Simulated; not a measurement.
Runs of the program on NbRu3. Symmetry: Pm-3m, No. 221, cubic system. Conventional cell: a = 3.885 Å, b = 3.885 Å, c = 3.885 Å, α = 90.00°, β = 90.00°, γ = 90.00°. Ru (site symmetry 4/mmm) is surrounded by 8 Ru at 2.75 Å and 4 Nb at 2.75 Å. Around Nb (site symmetry m-3m) lie 12 Ru at 2.75 Å. The cell comes from a database or a generator and needn't be the stable form of this composition.

```csv
task,level,potentials or basis,k mesh,cutoff (eV),basis error allowed,pressure (GPa)
band structure,PBEsol,"all-electron LAPW, scalar-relativistic",5 × 5 × 5,241,0.002 eV/atom,-7.0
band structure,PBEsol,"all-electron LAPW, scalar-relativistic",7 × 7 × 7,241,0.002 eV/atom,-7.3
band structure,PBEsol,"all-electron LAPW, non-relativistic",7 × 7 × 7,242,0.002 eV/atom,(a)
band structure,PBEsol,all-electron PAW datasets made for the crystal,7 × 7 × 7,260,-,-7.3
```

Alike in all rows: no spin polarisation; cell as given; smearing fermi-dirac 0.05 eV.

Fill in the values left out.

(a) -1.8.

Caveats: the k mesh is thin for a metal, which can move the energy by tens of meV per atom (some runs); relativity is left out, which matters for the heavier elements (some runs).

Not every run made on this cell is shown here.

Timing: 4 timed runs behind this (PBEsol band structure; inputs of 4 atoms) took 12 to 21 s of wall time each, on 2 threads of Arm Neoverse V2. Launch command: `dft run input.yaml --threads 2 --pin off --max-ram 8192MiB --backend cpu --events-out ev --progress --plain --runs-dir out`. The hosts were shared, so the times are rough. The program was a development build.
